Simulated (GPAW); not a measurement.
Runs of GPAW 26.7.0 on As. The structure is cubic, space group Pm-3m (No. 221). The conventional cell has a = 2.704 Å, b = 2.704 Å, c = 2.704 Å, α = 90.00°, β = 90.00°, γ = 90.00°. As (site symmetry m-3m) has 6 As at 2.70 Å as nearest neighbours. This isn't the form of As at room conditions, which is rhombohedral.

| level | potentials or basis | eigensolver | gap on the mesh (eV) | pressure (GPa) | relaxed volume (Å³/atom) |
| --- | --- | --- | --- | --- | --- |
| BLYP | PAW data sets generated in the run's folder for this functional, pw | davidson | none | 0.0 | 21.97 |
| RPBE | the program's PAW data sets (release 1.2.1) made for this functional, pw | - | none | 0.1 | (b) |
| revPBE | the program's PAW data sets (release 1.2.1) made for this functional, pw | - | none | 0.1 | 20.56 |
| r2SCAN | GPAW PAW data sets (gpaw-data 1.2.1), pw | - | none | -0.2 | (c) |
| PBE | GPAW PAW data sets (gpaw-data 1.2.1), pw | - | none | 0.0 | 20.27 |
| PBEsol | PAW data sets generated in the run's folder for this functional, pw | - | none | 0.0 | 19.43 |
| LDA | the program's PAW data sets (release 1.2.1) made for this functional, pw | - | none | 0.1 | (a) |
| PBEsol+D4 | PAW data sets generated in the run's folder for this functional, pw | - | none | 0.1 | 18.96 |
| PBEsol+D3(BJ) | PAW data sets generated in the run's folder for this functional, pw | - | none | 0.0 | 18.73 |

Alike in all rows: task relaxation of cell and atoms; no spin polarisation; cell relaxed; k mesh 10 × 10 × 10; cutoff (eV) 600; smearing fermi-dirac 0.05 eV.

Problem. Estimate the missing entries.

Solution. (a) 19.07; (b) 20.67; (c) 19.73.

Caveats: the real-space grid changes only in steps as the cell moves; pairwise dispersion overbinds metals, which lowers pressure and volume (some runs); the PAW data sets were made with another functional, which shifts forces and pressure a little (some runs).

A k mesh can miss the band edges, and the runs leave out spin-orbit coupling on As.

A gap of «none» marks a metal or a gap under the smearing width.

Run times: 9 timed runs behind this needed 9.4 to 23 s of wall time each (median 11 s), on one thread of Arm Neoverse V2. For example: LDA cell relaxation, 9.4 s; PBEsol cell relaxation, 11 s; revPBE cell relaxation, 11 s; PBEsol+D4 cell relaxation, 13 s; BLYP cell relaxation, 13 s; r2SCAN cell relaxation, 23 s. Each time covers all that its run computed. The hosts were shared with other jobs.
